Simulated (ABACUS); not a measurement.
The system is TbS.

```
Tb S
1.0
     0.00000    2.75800    2.75800
     2.75800    0.00000    2.75800
     2.75800    2.75800    0.00000
Tb S
1 1
Direct
  0.00000 0.00000 0.00000
  0.50000 0.50000 0.50000
```

```yaml
Program: ABACUS 3.10.1
Task: single point
Functional: PBE
Potentials_or_basis: PseudoDojo NC SR 0.4.1 PBE standard, lanthanides 3+ (f in core)
Cutoff: 1361 eV
Density_cutoff: 5442 eV
Basis: DZP LCAO (the cutoffs set its grid)
k_mesh: 8 × 8 × 8
Occupations: fermi-dirac, width 0.05 eV
Spin: collinear spin, ferromagnetic start
Starting_moments: "[1.0, 1.0] μB"
```

On this cell: largest force zero by symmetry; net moment 0.00 μB per cell; band gap on the k mesh none (metal or under the smearing width).

The same run follows on a disturbed copy (atoms moved at random, drawn with an rms of 0.05 Å):

```
CELL_PARAMETERS angstrom
0.00000 2.75800 2.75800
2.75800 0.00000 2.75800
2.75800 2.75800 0.00000
ATOMIC_POSITIONS crystal
Tb 0.00587 0.99987 0.97864
S 0.50516 0.50821 0.50749
```

Problem. What does the disturbed cell give?

Solution. The energy (extrapolated to zero smearing) moves by +32.4 meV/atom; largest force 0.983 eV/Å; net moment 0.00 μB per cell; band gap on the k mesh none (metal or under the smearing width).

Forces on the atoms (eV/Å):
```
Tb   0.780  0.579  0.150
S   -0.780 -0.579 -0.150
```

Caveats: the atomic orbitals were generated for these runs and aren't a published set; the magnetic or orbital state may not be the lowest; all typed moments are zero, and the program then starts from 1 μB on every atom; spin-orbit coupling is left out, which moves the levels of the heavy elements; the 4f electrons are frozen in the core as for a trivalent ion, so they carry no moment and show no levels; the basis of atomic orbitals isn't converged, which shifts pressures, moduli and gaps.

Cost: of two timed runs behind this (PBE single point; inputs of 2 atoms), the shorter needed 14 s of wall time and the longer 25 s, on 4 MPI ranks of AMD EPYC 9B14 (Zen 4). Launch command: `OMP_NUM_THREADS=1 mpirun -np 4 abacus > log`. The hosts were shared with other jobs.
